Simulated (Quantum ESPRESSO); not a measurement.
# AlAs (F-43m) in Quantum ESPRESSO: a series of runs

Runs on AlAs. Level: B86bPBE. Tasks: band structure, single point, equation of state.

Everything below comes from runs of Quantum ESPRESSO 7.5. Logs are shortened: lines on timing, memory, paths and dates and some standing lists are left out, and cuts for length are marked.

### Step 1. The crystal as given

The structure is cubic, space group F-43m (No. 216). Conventional cell: a = 5.661 Å, b = 5.661 Å, c = 5.661 Å, α = 90.00°, β = 90.00°, γ = 90.00°. Around As (site symmetry -43m) lie 4 Al at 2.45 Å. Around Al (site symmetry -43m) lie 4 As at 2.45 Å.

### Step 2. Band structure, B86bPBE

pw.in reads:

```
&CONTROL
  calculation = 'scf'
  prefix = 'pwscf'
  outdir = './tmp'
  pseudo_dir = './pseudo'
  tprnfor = .true.
  tstress = .true.
  disk_io = 'low'
/
&SYSTEM
  ibrav = 0
  nat = 2
  ntyp = 2
  ecutwfc = 84
  nbnd = 15
  input_dft = 'b86bpbe'
  occupations = 'smearing'
  smearing = 'fd'
  degauss = 0.00367493
/
&ELECTRONS
  conv_thr = 4d-10
  electron_maxstep = 120
  mixing_beta = 0.5
/
ATOMIC_SPECIES
As    74.9216 As.upf
Al    26.9815 Al.upf
CELL_PARAMETERS bohr
   0.0000000000    5.3486808231    5.3486808231
   5.3486808231    0.0000000000    5.3486808231
   5.3486808231    5.3486808231    0.0000000000
ATOMIC_POSITIONS bohr
As     8.0230212347    8.0230212347    8.0230212347
Al     0.0000000000    0.0000000000    0.0000000000
K_POINTS automatic
8 8 8 0 0 0
```

bands.in reads:

```
&CONTROL
  calculation = 'bands'
  prefix = 'pwscf'
  outdir = './tmp'
  pseudo_dir = './pseudo'
  disk_io = 'low'
  verbosity = 'high'
/
&SYSTEM
  ibrav = 0
  nat = 2
  ntyp = 2
  ecutwfc = 84
  nbnd = 15
  input_dft = 'b86bpbe'
  occupations = 'smearing'
  smearing = 'fd'
  degauss = 0.00367493
/
&ELECTRONS
  conv_thr = 1d-08
  electron_maxstep = 120
  mixing_beta = 0.5
  diago_full_acc = .true.
/
ATOMIC_SPECIES
As    74.9216 As.upf
Al    26.9815 Al.upf
CELL_PARAMETERS bohr
   0.0000000000    5.3486808231    5.3486808231
   5.3486808231    0.0000000000    5.3486808231
   5.3486808231    5.3486808231    0.0000000000
ATOMIC_POSITIONS bohr
As     8.0230212347    8.0230212347    8.0230212347
Al     0.0000000000    0.0000000000    0.0000000000
K_POINTS crystal
60
 0.0000000000  0.0000000000  0.0000000000 1
 0.0625000000  0.0000000000  0.0625000000 1
 0.1250000000  0.0000000000  0.1250000000 1
 0.1875000000  0.0000000000  0.1875000000 1
 0.2500000000  0.0000000000  0.2500000000 1
 0.3125000000  0.0000000000  0.3125000000 1
 0.3750000000  0.0000000000  0.3750000000 1
 0.4375000000  0.0000000000  0.4375000000 1
 0.5000000000  0.0000000000  0.5000000000 1
 0.5000000000  0.0625000000  0.5625000000 1
 0.5000000000  0.1250000000  0.6250000000 1
 0.5000000000  0.1875000000  0.6875000000 1
 0.5000000000  0.2500000000  0.7500000000 1
 0.4375000000  0.3125000000  0.7500000000 1
 0.3750000000  0.3750000000  0.7500000000 1
 0.3375000000  0.3375000000  0.6750000000 1
 0.3000000000  0.3000000000  0.6000000000 1
 0.2625000000  0.2625000000  0.5250000000 1
 0.2250000000  0.2250000000  0.4500000000 1
 0.1875000000  0.1875000000  0.3750000000 1
 0.1500000000  0.1500000000  0.3000000000 1
 0.1125000000  0.1125000000  0.2250000000 1
 0.0750000000  0.0750000000  0.1500000000 1
 0.0375000000  0.0375000000  0.0750000000 1
 0.0000000000  0.0000000000  0.0000000000 1
 0.0625000000  0.0625000000  0.0625000000 1
 0.1250000000  0.1250000000  0.1250000000 1
 0.1875000000  0.1875000000  0.1875000000 1
 0.2500000000  0.2500000000  0.2500000000 1
 0.3125000000  0.3125000000  0.3125000000 1
 0.3750000000  0.3750000000  0.3750000000 1
 0.4375000000  0.4375000000  0.4375000000 1
 0.5000000000  0.5000000000  0.5000000000 1
 0.5250000000  0.4500000000  0.5250000000 1
 0.5500000000  0.4000000000  0.5500000000 1
 0.5750000000  0.3500000000  0.5750000000 1
 0.6000000000  0.3000000000  0.6000000000 1
 0.6250000000  0.2500000000  0.6250000000 1
 0.5833333333  0.2500000000  0.6666666667 1
 0.5416666667  0.2500000000  0.7083333333 1
 0.5000000000  0.2500000000  0.7500000000 1
 0.5000000000  0.2857142857  0.7142857143 1
 0.5000000000  0.3214285714  0.6785714286 1
 0.5000000000  0.3571428571  0.6428571429 1
 0.5000000000  0.3928571429  0.6071428571 1
 0.5000000000  0.4285714286  0.5714285714 1
 0.5000000000  0.4642857143  0.5357142857 1
 0.5000000000  0.5000000000  0.5000000000 1
 0.4821428571  0.4821428571  0.5357142857 1
 0.4642857143  0.4642857143  0.5714285714 1
 0.4464285714  0.4464285714  0.6071428571 1
 0.4285714286  0.4285714286  0.6428571429 1
 0.4107142857  0.4107142857  0.6785714286 1
 0.3928571429  0.3928571429  0.7142857143 1
 0.3750000000  0.3750000000  0.7500000000 1
 0.6250000000  0.2500000000  0.6250000000 1
 0.5937500000  0.1875000000  0.5937500000 1
 0.5625000000  0.1250000000  0.5625000000 1
 0.5312500000  0.0625000000  0.5312500000 1
 0.5000000000  0.0000000000  0.5000000000 1
```

Potentials or basis: PseudoDojo 0.4.1 SR PBE standard.

On the command line:

```sh
$ OMP_NUM_THREADS=1 pw.x -in pw.in > pw.out
$ OMP_NUM_THREADS=1 pw.x -in bands.in > bands.out
```

pw.out:

```text
This program is part of the open-source Quantum ESPRESSO suite
     for quantum simulation of materials; please cite
         "P. Giannozzi et al., J. Phys.:Condens. Matter 21 395502 (2009);
         "P. Giannozzi et al., J. Phys.:Condens. Matter 29 465901 (2017);
         "P. Giannozzi et al., J. Chem. Phys. 152 154105 (2020);
     in publications or presentations arising from this work. More details at

     IMPORTANT: XC functional enforced from input :
     Exchange-correlation= B86BPBE
                           (   1   4  22   4   0   0   0)
     Any further DFT definition will be discarded
     Please, verify this is what you really want

     Message from routine setup:
     using ibrav=0 with symmetry is DISCOURAGED, use correct ibrav instead

     G-vector sticks info
     --------------------
     sticks:   dense  smooth     PW     G-vecs:    dense   smooth      PW
     Sum        1333    1333    379                31879    31879    5029

     Using Slab Decomposition

     bravais-lattice index     =            0
     lattice parameter (alat)  =       7.5642  a.u.
     unit-cell volume          =     306.0343 (a.u.)^3
     number of atoms/cell      =            2
     number of atomic types    =            2
     number of electrons       =        18.00
     number of Kohn-Sham states=           15
     kinetic-energy cutoff     =      84.0000  Ry
     charge density cutoff     =     336.0000  Ry
     scf convergence threshold =      4.0E-10
     mixing beta               =       0.5000
     number of iterations used =            8  plain     mixing
     Exchange-correlation= B86BPBE
                           (   1   4  22   4   0   0   0)

     celldm(1)=   7.564177  celldm(2)=   0.000000  celldm(3)=   0.000000
     celldm(4)=   0.000000  celldm(5)=   0.000000  celldm(6)=   0.000000

     crystal axes: (cart. coord. in units of alat)
               a(1) = (   0.000000   0.707107   0.707107 )
               a(2) = (   0.707107   0.000000   0.707107 )
               a(3) = (   0.707107   0.707107   0.000000 )

     reciprocal axes: (cart. coord. in units 2 pi/alat)
               b(1) = ( -0.707107  0.707107  0.707107 )
               b(2) = (  0.707107 -0.707107  0.707107 )
               b(3) = (  0.707107  0.707107 -0.707107 )

     PseudoPot. # 1 for As read from file:
     As.upf
     Pseudo is Norm-conserving + core correction, Zval = 15.0
     Generated using ONCVPSP code by D. R. Hamann
     Using radial grid of 1358 points,  6 beta functions with:
                l(1) =   0
                l(2) =   0
                l(3) =   1
                l(4) =   1
                l(5) =   2
                l(6) =   2

     PseudoPot. # 2 for Al read from file:
     Al.upf
     Pseudo is Norm-conserving + core correction, Zval =  3.0
     Generated using ONCVPSP code by D. R. Hamann
     Using radial grid of 1876 points,  6 beta functions with:
                l(1) =   0
                l(2) =   0
                l(3) =   1
                l(4) =   1
                l(5) =   2
                l(6) =   2

     atomic species   valence    mass     pseudopotential
     As               15.00    74.92160     As( 1.00)
     Al                3.00    26.98150     Al( 1.00)

     24 Sym. Ops. (no inversion) found

   Cartesian axes

     site n.     atom                  positions (alat units)
         1        As     tau(   1) = (   1.0606602   1.0606602   1.0606602  )
         2        Al     tau(   2) = (   0.0000000   0.0000000   0.0000000  )

     number of k points=    29  Fermi-Dirac smearing, width (Ry)=  0.0037
                       cart. coord. in units 2pi/alat
        k(    1) = (   0.0000000   0.0000000   0.0000000), wk =   0.0039062
        k(    2) = (   0.0883883   0.0883883  -0.0883883), wk =   0.0312500
        k(    3) = (   0.1767767   0.1767767  -0.1767767), wk =   0.0312500
        k(    4) = (   0.2651650   0.2651650  -0.2651650), wk =   0.0312500
        k(    5) = (  -0.3535534  -0.3535534   0.3535534), wk =   0.0156250
        k(    6) = (   0.1767767   0.0000000   0.0000000), wk =   0.0234375
[... 21 lines left out ...]
        k(   28) = (  -0.7071068   0.1767767  -0.0000000), wk =   0.0468750
        k(   29) = (  -0.7071068   0.3535534   0.0000000), wk =   0.0234375

     Dense  grid:    31879 G-vectors     FFT dimensions: (  45,  45,  45)

     Initial potential from superposition of free atoms

     starting charge      17.9973, renormalised to      18.0000
     Starting wfcs are   13 randomized atomic wfcs +    2 random wfcs

     Self-consistent Calculation

     iteration #  1     ecut=    84.00 Ry     beta= 0.50
     Davidson diagonalization with overlap
     ethr =  1.00E-02,  avg # of iterations =  6.2

     Threshold (ethr) on eigenvalues was too large:
     Diagonalizing with lowered threshold

     Davidson diagonalization with overlap
     ethr =  3.71E-04,  avg # of iterations =  2.8

     total energy              =    -216.98306162 Ry
     estimated scf accuracy    <       0.06687982 Ry

     iteration #  2     ecut=    84.00 Ry     beta= 0.50
     Davidson diagonalization with overlap
     ethr =  3.72E-04,  avg # of iterations =  1.9
[... 43 lines left out ...]
     total energy              =    -216.98963414 Ry
     estimated scf accuracy    <          5.3E-10 Ry

     iteration #  9     ecut=    84.00 Ry     beta= 0.50
     Davidson diagonalization with overlap
     ethr =  2.95E-12,  avg # of iterations =  2.2

     End of self-consistent calculation

          k = 0.0000 0.0000 0.0000 (  3943 PWs)   bands (ev):

   -27.9660 -27.9660 -27.9660 -27.9547 -27.9547  -5.3713   6.4942   6.4942
     6.4942   8.5537  10.8110  10.8110  10.8110  15.5620  15.5624

          k = 0.0884 0.0884-0.0884 (  3945 PWs)   bands (ev):

   -27.9659 -27.9658 -27.9658 -27.9547 -27.9547  -5.2192   5.0736   6.3342
     6.3342   9.3008  11.0924  11.0924  11.2132  14.9578  14.9578

          k = 0.1768 0.1768-0.1768 (  3966 PWs)   bands (ev):
[... 6 lines left out ...]
   -27.9657 -27.9652 -27.9652 -27.9545 -27.9545  -4.2520   1.5772   5.7650
     5.7650   8.7863  11.3232  11.3232  14.2469  16.1552  16.2743

          k =-0.3536-0.3536 0.3536 (  3996 PWs)   bands (ev):

   -27.9656 -27.9651 -27.9651 -27.9545 -27.9545  -3.9613   0.9445   5.6730
     5.6730   8.6567  11.2076  11.2076  14.2954  17.7139  18.1037

          k = 0.1768 0.0000 0.0000 (  3947 PWs)   bands (ev):

   -27.9661 -27.9657 -27.9657 -27.9548 -27.9546  -5.1681   5.1189   5.9991
     5.9991   9.9635  10.1728  11.6172  11.6172  13.9240  15.8390

          k = 0.2652 0.0884-0.0884 (  3965 PWs)   bands (ev):

   -27.9661 -27.9654 -27.9654 -27.9548 -27.9544  -4.8336   3.6245   5.6157
     5.6539   9.8671  10.6536  12.1726  12.2288  14.0787  15.8854

          k = 0.3536 0.1768-0.1768 (  3984 PWs)   bands (ev):
[... 11 lines left out ...]
   -27.9656 -27.9651 -27.9650 -27.9545 -27.9545  -4.0019   1.3393   4.6656
     5.6359   9.5416  11.1454  11.6602  14.4764  15.6909  16.4457

          k =-0.0884-0.2652 0.2652 (  3971 PWs)   bands (ev):

   -27.9657 -27.9653 -27.9652 -27.9547 -27.9545  -4.5003   2.5396   4.8391
     6.0067   9.8393  11.4316  11.5660  12.9750  14.1586  16.3566

          k = 0.0000-0.1768 0.1768 (  3973 PWs)   bands (ev):

   -27.9659 -27.9657 -27.9655 -27.9547 -27.9546  -4.9756   4.0545   5.4460
     6.3302   9.9525  10.9746  11.2059  12.2547  14.0301  15.2687

          k = 0.3536 0.0000 0.0000 (  3976 PWs)   bands (ev):

   -27.9664 -27.9650 -27.9650 -27.9550 -27.9542  -4.5989   3.2907   5.1594
     5.1594   9.1120  10.2943  13.3531  13.3531  13.9589  16.6671

          k = 0.4419 0.0884-0.0884 (  3986 PWs)   bands (ev):

   -27.9663 -27.9647 -27.9647 -27.9550 -27.9541  -4.1618   2.2759   4.5447
     4.8892   9.0455  10.2918  13.1670  13.8011  16.1428  17.5834

          k =-0.1768-0.5303 0.5303 (  3983 PWs)   bands (ev):

   -27.9660 -27.9647 -27.9645 -27.9549 -27.9542  -3.7323   1.4654   3.7809
     4.8876   9.0890  11.6889  12.9010  13.4624  16.8560  17.9983

          k =-0.0884-0.4419 0.4419 (  3979 PWs)   bands (ev):

   -27.9656 -27.9650 -27.9647 -27.9547 -27.9544  -3.6707   1.3886   3.3663
     5.1522   9.3799  12.4040  13.0297  14.0471  15.1178  15.6324

          k = 0.0000-0.3536 0.3536 (  3955 PWs)   bands (ev):

   -27.9655 -27.9652 -27.9650 -27.9546 -27.9545  -4.0408   1.9619   3.6411
     5.6002   9.9220  12.2835  12.4298  12.8361  14.1964  16.8206

          k = 0.5303-0.0000 0.0000 (  3988 PWs)   bands (ev):

   -27.9666 -27.9643 -27.9643 -27.9552 -27.9539  -3.8415   1.7666   4.5473
     4.5473   8.2920   9.2193  15.3675  15.3675  16.3845  18.0366

          k =-0.0884-0.6187 0.6187 (  3990 PWs)   bands (ev):

   -27.9665 -27.9643 -27.9642 -27.9551 -27.9539  -3.5211   1.3121   3.8806
     4.4794   8.4124   9.6331  15.3091  15.5340  17.4277  18.3286

          k = 0.0000-0.5303 0.5303 (  3995 PWs)   bands (ev):

   -27.9661 -27.9645 -27.9643 -27.9550 -27.9541  -3.4465   1.3383   3.1004
     4.7013   8.7671  11.4945  14.6916  14.8444  15.2542  16.3035

          k =-0.7071 0.0000 0.0000 (  3984 PWs)   bands (ev):

   -27.9668 -27.9641 -27.9641 -27.9553 -27.9538  -3.4160   1.0830   4.3311
     4.3311   7.9681   8.8224  16.8386  16.8386  18.2640  19.1652

          k = 0.3536 0.1768 0.0000 (  3978 PWs)   bands (ev):

   -27.9661 -27.9651 -27.9650 -27.9548 -27.9543  -4.4442   2.7415   4.5528
     5.5240  10.1195  10.7867  11.8341  13.0496  14.7070  16.9835

          k =-0.2652-0.4419 0.6187 (  3980 PWs)   bands (ev):

   -27.9658 -27.9650 -27.9647 -27.9548 -27.9543  -3.9539   1.7311   3.9695
     5.1442  10.2010  10.9836  12.3125  13.3918  15.8759  17.0959

          k =-0.1768-0.3536 0.5303 (  3974 PWs)   bands (ev):
[... 6 lines left out ...]
   -27.9663 -27.9646 -27.9644 -27.9550 -27.9541  -3.7626   1.6940   3.9533
     4.4679   9.3338  10.2378  13.0101  15.3065  16.5996  17.7296

          k =-0.0884-0.4419 0.6187 (  3987 PWs)   bands (ev):

   -27.9659 -27.9649 -27.9642 -27.9549 -27.9542  -3.4912   1.4049   3.3077
     4.3051   9.7401  11.6327  12.5926  14.6557  15.6417  18.1383

          k = 0.0000-0.3536 0.5303 (  3987 PWs)   bands (ev):

   -27.9656 -27.9652 -27.9644 -27.9548 -27.9543  -3.5881   1.5245   3.1637
     4.6202  10.1937  11.7986  12.5605  14.3212  15.0928  16.4930

          k =-0.7071 0.1768-0.0000 (  3982 PWs)   bands (ev):

   -27.9664 -27.9644 -27.9641 -27.9551 -27.9540  -3.4005   1.2310   3.8149
     3.9701   9.0254   9.9237  14.6458  15.3725  17.1027  18.8872

          k =-0.7071 0.3536 0.0000 (  3996 PWs)   bands (ev):

   -27.9656 -27.9652 -27.9641 -27.9549 -27.9542  -3.3847   1.4235   3.3343
     3.6882  10.8512  12.1531  12.2276  12.5906  17.1197  18.8772

     the Fermi energy is     7.2385 ev

!    total energy              =    -216.98963414 Ry
     estimated scf accuracy    <          9.8E-11 Ry
     smearing contrib. (-TS)   =      -0.00000000 Ry
     internal energy E=F+TS    =    -216.98963414 Ry

     The total energy is F=E-TS. E is the sum of the following terms:
     one-electron contribution =    -135.05386770 Ry
     hartree contribution      =      74.96766595 Ry
     xc contribution           =     -49.86470635 Ry
     ewald contribution        =    -107.03872604 Ry

     convergence has been achieved in   9 iterations

     Forces acting on atoms (cartesian axes, Ry/au):

     atom    1 type  1   force =    -0.00000000    0.00000000   -0.00000000
     atom    2 type  2   force =     0.00000000    0.00000000    0.00000000

     Total force =     0.000000     Total SCF correction =     0.000000

     Computing stress (Cartesian axis) and pressure

          total   stress  (Ry/bohr**3)                   (kbar)     P=       28.91
   0.00019650  -0.00000000  -0.00000000           28.91       -0.00       -0.00
  -0.00000000   0.00019650   0.00000000           -0.00       28.91        0.00
  -0.00000000   0.00000000   0.00019650           -0.00        0.00       28.91

=------------------------------------------------------------------------------=
   JOB DONE.
=------------------------------------------------------------------------------=
```

It took 60 s on 1 thread of Arm Neoverse V2, shared host; peak memory 0.09 GiB.

Results:

- Free energy: -2952.2944 eV
- Pressure: 2.9 GPa
- Band gap on the k mesh: 1.47 eV, indirect (least direct gap 2.06 eV)
- Band gap along the path: 1.47 eV, indirect (least direct gap 2.06 eV)

Levels at the corners of the path, in eV from the valence-band top:
| point | band 6 | band 7 | band 8 | band 9 | band 10 | band 11 | band 12 | band 13 |
| --- | --- | --- | --- | --- | --- | --- | --- | --- |
| Γ | -11.87 | 0.00 | 0.00 | 0.00 | 2.06 | 4.32 | 4.32 | 4.32 |
| X | -9.91 | -5.41 | -2.16 | -2.16 | 1.47 | 2.33 | 10.34 | 10.34 |
| W | -9.88 | -5.07 | -3.16 | -2.81 | 4.36 | 5.66 | 5.73 | 6.10 |
| K | -9.94 | -5.16 | -3.39 | -1.79 | 2.27 | 5.00 | 8.20 | 8.35 |
| Γ | -11.87 | 0.00 | 0.00 | 0.00 | 2.06 | 4.32 | 4.32 | 4.32 |
| L | -10.46 | -5.55 | -0.82 | -0.82 | 2.16 | 4.71 | 4.71 | 7.80 |
| U | -9.94 | -5.16 | -3.39 | -1.79 | 2.27 | 5.00 | 8.20 | 8.35 |
| W | -9.88 | -5.07 | -3.16 | -2.81 | 4.36 | 5.66 | 5.73 | 6.10 |
| L | -10.46 | -5.55 | -0.82 | -0.82 | 2.16 | 4.71 | 4.71 | 7.80 |
| K | -9.94 | -5.16 | -3.39 | -1.79 | 2.27 | 5.00 | 8.20 | 8.35 |
| U | -9.94 | -5.16 | -3.39 | -1.79 | 2.27 | 5.00 | 8.20 | 8.35 |
| X | -9.91 | -5.41 | -2.16 | -2.16 | 1.47 | 2.33 | 10.34 | 10.34 |

Caveat: the potentials were made for another functional, which shifts forces and pressure.

[end of part 1 of 2]
